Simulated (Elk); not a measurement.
Crystal: BeTe.

```
CELL_PARAMETERS angstrom
0.00000 2.77000 2.77000
2.77000 0.00000 2.77000
2.77000 2.77000 0.00000
ATOMIC_POSITIONS crystal
Te 0.75000 0.75000 0.75000
Be 0.00000 0.00000 0.00000
```

Base run:

```yaml
Program: Elk 11.2.3 (patched build)
Functional: TB-mBJ
Potentials_or_basis: APW+lo
rgkmax: 8
k_mesh: 8 × 8 × 8
Occupations: fermi-dirac, width 0.05 eV
Spin: no spin polarisation
```

Its results: band gap on the k mesh 2.52 eV, indirect (least direct gap 4.15 eV).

The run is repeated on the same cell with these changes: functional from TB-mBJ to LDA. What comes out?

Band gap on the k mesh 1.77 eV, indirect (least direct gap 3.58 eV).

Caveats: spin-orbit coupling is left out, which moves the levels of the heavy elements; some core charge leaks from the spheres; this is a model potential without an energy functional, so only levels have meaning (some runs).

Wall times with 2 atoms in the input: LDA band structure, 22 s; TB-mBJ band structure, 79 s. They ran on 2 threads of Arm Neoverse V2. Launch command: `OMP_NUM_THREADS=2 elk`. This isn't a like-for-like benchmark. The hosts were shared with other jobs.
